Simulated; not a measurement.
Space group Pm-3m (No. 221). a = 3.849 Å, b = 3.849 Å, c = 3.849 Å, α = 90.00°, β = 90.00°, γ = 90.00°
| atom | site | symmetry | x | y | z |
| --- | --- | --- | --- | --- | --- |
| In | 1a | m-3m | 0.0000 | 0.0000 | 0.0000 |
| Co | 3c | 4/mm.m | 0.5000 | 0.5000 | 0.0000 |
| N | 1b | m-3m | 0.5000 | 0.5000 | 0.5000 |

Equation of state of this InCo3N structure (not necessarily the ground state), with shape and atoms relaxed at each volume where symmetry leaves them free. It has no gap at any of these volumes. Computed with DFT PBE, scalar-relativistic, plane waves, PAW.

Cutoff 420 eV; k points 10×10×10 on the computed 5-atom cell (Γ-centred); Gaussian smearing, width 0.10 eV; collinear spin.

| V (Å³/atom) | E − E(largest V) (meV/atom) | P (GPa) |
| --- | --- | --- |
| 10.033 | 70.32 | 33.77 |
| 10.375 | 9.87 | 23.12 |
| 10.717 | -29.76 | 14.10 |
| 11.059 | -51.62 | 6.46 |
| 11.401 | -58.33 | 0.00 |
| 11.743 | -52.40 | -5.42 |
| 12.085 | -35.85 | -10.00 |
| 12.541 | 0.00 | -15.01 |

Q: Fit a third-order Birch–Murnaghan equation to E(V).

A: V0 = 11.40 Å³/atom, B0 = 197 GPa, B0' = 4.6.

Moments started parallel, and an antiferromagnetic order may lie lower.

Wall times with 5 atoms in the input, where recorded: PBE single point (7 runs), 25 to 33 s each on one thread (processor not recorded); PBE cell relaxation, 80 s on one thread of Intel Xeon 6975P-C (Granite Rapids). Each time covers all that its run computed. Some hosts were shared, and the program was a development build.
